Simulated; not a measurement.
Input and command of a calculation (plane waves; scalar-relativistic PAW potentials unless the input names others):

```yaml
crystal:
  lattice:
    - [3.55580191, 0.0, 0.0]
    - [-1.77790095, 3.07941478, 0.0]
    - [0.0, 0.0, 3.89130987]
  atoms:
    - { symbol: Si, position: [0.5, 0.0, 0.0028106873] }
    - { symbol: Si, position: [0.5, 0.5, 0.3328798429] }
    - { symbol: Si, position: [0.0, 0.5, 0.6643094698] }
    - { symbol: O, position: [0.4311700335, 0.1949196043, 0.1942105466] }
    - { symbol: O, position: [0.187670499, 0.4246232733, 0.4671570776] }
    - { symbol: O, position: [0.808678783, 0.1992726674, 0.8386323758] }
    - { symbol: O, position: [0.5688299665, 0.8050803957, 0.1942105466] }
    - { symbol: O, position: [0.812329501, 0.5753767267, 0.4671570776] }
    - { symbol: O, position: [0.191321217, 0.8007273326, 0.8386323758] }
basis:
  ecutwfc: 420
kpoints:
  mp_grid: { grid: [6, 6, 4] }
hamiltonian:
  xc: pbesol
scf:
  occupations: { method: gaussian, width: 0.05 }
  max_iter: 50
output:
  forces: true
  eigenvalues: true
  stress: true
```

```bash
dft run input.yaml --threads 2 --pin off --max-ram 5120MiB --backend cpu --events-out ev --progress --plain --runs-dir out
```

Abridged log:
```
Pseudopotentials: kind: paw
Pseudopotential: Si, paw, valence charge 4, recommended cutoff 420 eV (normal)
Pseudopotential: O, paw, valence charge 6, recommended cutoff 420 eV (normal)
Functional definition: PBEsol
Crystal: 9 atoms, lattice volume = 42.609 Å³
Basis set: ecut = 420 eV, 811 PW (Γ), exchange–correlation on 48×48×54 points (8 copies of the dense FFT grid, shifted against one another)
Bands: 33, of which v1, the nominal top of the filled ones, is band 24 counted from 1 (23 counted from 0)
Symmetry: 2 space group operations
Space group: P2 (ITA 3), of the structure as read, at distance tolerance 3.5e-5 Å
k-points: 60 of 144 (time reversal used)
Initial density: superposition of atomic densities (neutral atoms: chi_scale 0, normalization atom), corrected by the library's trained network
Initial wavefunctions: pseudopotential atomic-orbital guess
Functional: x = pbesol(κ = 0.804, μ = 0.12345679), c = pbesol(β = 0.046)
SCF iter   1: F=—  HF=-5089.081319 eV  |F-HF|=—  |Δ(HF+E_count)|=         —  Δρ=1.14e-1  dr2=2.29e0  ethr=1.77e-3  ⟨swp⟩=6.9  Hψ=11454  notcnv=0  defer=62
SCF iter   2: F=—  HF=-5088.752134 eV  |F-HF|=—  |Δ(HF+E_count)|=   3.29e-1  Δρ=5.00e-2  dr2=4.53e-1  ethr=1.77e-3  ⟨swp⟩=3.0  Hψ=4250  notcnv=0  defer=180
SCF iter   3: F=—  HF=-5088.700494 eV  |F-HF|=—  |Δ(HF+E_count)|=   5.16e-2  Δρ=7.22e-3  dr2=1.68e-2  ethr=9.43e-4  ⟨swp⟩=3.2  Hψ=3617  notcnv=0  defer=180
SCF iter   4: F=—  HF=-5088.696441 eV  |F-HF|=—  |Δ(HF+E_count)|=   4.05e-3  Δρ=1.84e-3  dr2=8.39e-4  ethr=3.49e-5  ⟨swp⟩=2.0  Hψ=4073  notcnv=0  defer=128
automatic band count: iteration 4 solves 32 bands in place of 33: the levels show a gap, and the empty bands left out lie too high to hold charge; the band table lists the bands solved (type scf.n_extra_bands for more)
SCF iter   5: F=—  HF=-5088.696813 eV  |F-HF|=—  |Δ(HF+E_count)|=   3.72e-4  Δρ=5.14e-4  dr2=7.46e-5  ethr=1.75e-6  ⟨swp⟩=2.0  Hψ=3220  notcnv=0  defer=68
automatic band count: iteration 5 solves 31 bands in place of 32: the levels show a gap, and the empty bands left out lie too high to hold charge; the band table lists the bands solved (type scf.n_extra_bands for more)
SCF iter   6: F=—  HF=-5088.696779 eV  |F-HF|=—  |Δ(HF+E_count)|=   3.39e-5  Δρ=1.10e-4  dr2=2.64e-6  ethr=1.55e-7  ⟨swp⟩=2.0  Hψ=3066  notcnv=0  defer=68
SCF iter   7: F=-5088.696780 eV  HF=-5088.696780 eV  |F-HF|=6.48e-8  |Δ(HF+E_count)|=   1.38e-6  Δρ=1.76e-5  dr2=9.21e-8  ethr=2.08e-10  ⟨swp⟩=9.1  Hψ=11097  notcnv=0
SCF 1 converged in 7 iterations: F = -5088.696780 eV  dr2 = 9.21e-8
SCF converged after 7 iterations
Free energy (F): -5088.696780 eV
Harris-Foulkes:  -5088.696780 eV  (|F-HF|=6.48e-8)
Internal energy: -5088.696780 eV  (E = F + TS)
E sigma→0 (E₀):  -5088.696780 eV
Fermi energy:    21.469988 eV
--- Forces (eV/Å), atoms counted from 1 ---
  atom   1  Si     0.00000000     0.00000000   -22.88452390
  atom   2  Si     0.00000000     0.00000000     4.79409787
  atom   3  Si     0.00000000     0.00000000    17.40990642
  atom   4  O    -25.17476026   -18.92457967     6.64435753
  atom   5  O     -4.14976073   -32.52055653    -7.16535744
  atom   6  O     30.18424968   -16.49508022     0.86124845
  atom   7  O     25.17476026    18.92457967     6.64435753
  atom   8  O      4.14976073    32.52055653    -7.16535744
  atom   9  O    -30.18424968    16.49508022     0.86124845
--- Stress (GPa, compression-positive) ---
     1395.634349     -66.536950       0.000000
      -66.537055    1353.731460       0.000000
        0.000000       0.000000    1349.352076
  P = ⅓ Tr σ = 1366.2393 GPa (13662.393 kbar)
```

The run was meant for a cell not far from equilibrium. What is wrong with this input?

The fault is a lattice far too small (lattice vectors times 0.700). Setting it back cures it. The run converged all the same, with an energy at zero smearing 16.7 eV/atom above the reference's, pressure 1366.24 GPa, largest force 34.408 eV/Å, gap on the mesh 6.18 eV, so convergence alone doesn't show that an input is right. A reference run of the cell with lattice vectors 5.0797 0.0000 0.0000; -2.5399 4.3992 0.0000; 0.0000 0.0000 5.5590 Å and the atoms in their places converged with pressure -0.77 GPa, largest force 1.939 eV/Å, gap on the mesh 4.85 eV.

Time: 5.8 s on 2 threads of Arm Neoverse V1, with other jobs on the host, peak memory 0.36 GiB.